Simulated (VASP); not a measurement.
# MnPt under changes of volume

One of the cells (14.949 Å³/atom); the others are scaled copies at fixed shape and fractional positions:

```xyz
2
Lattice="2.8487 0.0000 0.0000 0.0000 2.8487 0.0000 0.0000 0.0000 3.6842" Properties=species:S:1:pos:R:3 pbc="T T T"
Pt    1.4244    1.4244    1.8421
Mn    0.0000    0.0000    0.0000
```

- Program: VASP 6.6.1
- Functional: PBE
- Potentials or basis: VASP PAW PBE potentials, release 64 (Pt, Mn_pv)
- Cutoff: 520 eV
- k mesh: 9 × 9 × 7
- Occupations: fermi-dirac, width 0.05 eV
- Spin: collinear spin, ferromagnetic start
- Starting moments: [0.0, 4.0] μB

```tsv
volume (Å³/atom)	energy over the lowest point (meV/atom)	pressure (GPa)	moment (μB per cell)
13.777	60.70	16.5	3.96
14.070	?	?	?
14.363	16.51	7.8	4.09
14.949	0.00	1.1	4.23
15.243	0.34	-1.9	4.28
15.536	5.81	-4.6	4.32
```

What does the run at 14.070 Å³/atom give?

Energy over the lowest point 34.51 meV/atom; pressure 11.9 GPa; moment 4.03 μB per cell.

Worked out: A Birch-Murnaghan fit of order 3 (a polynomial in V^(-2/3)) to the other rows has its minimum at 15.07 Å³/atom with B0 = V·E''(V) = 150 GPa and B' = 4.4 at fixed shape and positions, which overstates the stiffness. It gives 34.78 meV/atom at 14.070 Å³/atom, against the run's 34.51, and -dE/dV = 12.0 GPa, against 11.9. A parabola through the other rows of the moment, of slope 0.244 μB per Å³/atom there, gives 4.03 μB, against the run's 4.03.

Energies are extrapolated to zero smearing.

Run times: 6 timed runs behind this (PBE equation of state; inputs of 2 atoms) took 87 s to 2.3 min of wall time each (median 1.7 min), on one MPI rank of Intel Xeon Platinum 8375C (Ice Lake). Launch command: `mpirun -np 1 vasp_std > vasp.out`. The hosts were shared with other jobs, which can slow a run.
